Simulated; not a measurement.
LaZn under changes of volume

One of the cells (26.367 Å³/atom); the others are scaled copies at fixed shape and fractional positions:

```xyz
2
Lattice="3.7500 0.0000 0.0000 0.0000 3.7500 0.0000 0.0000 0.0000 3.7500" Properties=species:S:1:pos:R:3 pbc="T T T"
La    1.8750    1.8750    1.8750
Zn    0.0000    0.0000    0.0000
```

```yaml
Program: an electronic-structure code
Functional: PBE
Potentials_or_basis: built-in PAW
Cutoff: "420 eV (not typed: the program's choice for these potentials)"
k_mesh: 7 × 7 × 7
Occupations: fermi-dirac, width 0.05 eV
Spin: no spin polarisation
```

```tsv
volume (Å³/atom)	energy over the lowest point (meV/atom)	pressure (GPa)
24.785	?	?
25.313	12.35	2.9
25.840	4.69	1.8
26.367	0.69	0.7
26.895	0.00	-0.2
27.422	2.32	-1.1
27.949	7.36	-1.9
```

Task: What does the run at 24.785 Å³/atom give?

Result: Energy over the lowest point 24.04 meV/atom; pressure 4.2 GPa.

Worked out: A Birch-Murnaghan fit of order 3 (a polynomial in V^(-2/3)) to the other rows has its minimum at 26.74 Å³/atom with B0 = V·E''(V) = 48 GPa and B' = 4.0. It gives 24.07 meV/atom at 24.785 Å³/atom, against the run's 24.04, and -dE/dV = 4.2 GPa, against 4.2.

Energies are extrapolated to zero smearing.

Cost: 7 timed runs behind this (PBE single point; inputs of 2 atoms) took 0.8 to 1.2 s of wall time each (median 0.82 s), on 2 threads of Arm Neoverse V1. Launch command: `dft run input.yaml --threads 2 --pin off --max-ram 5120MiB --backend cpu --events-out ev --progress --plain --runs-dir out`. The hosts were shared, so the times are rough. The program was a development build.
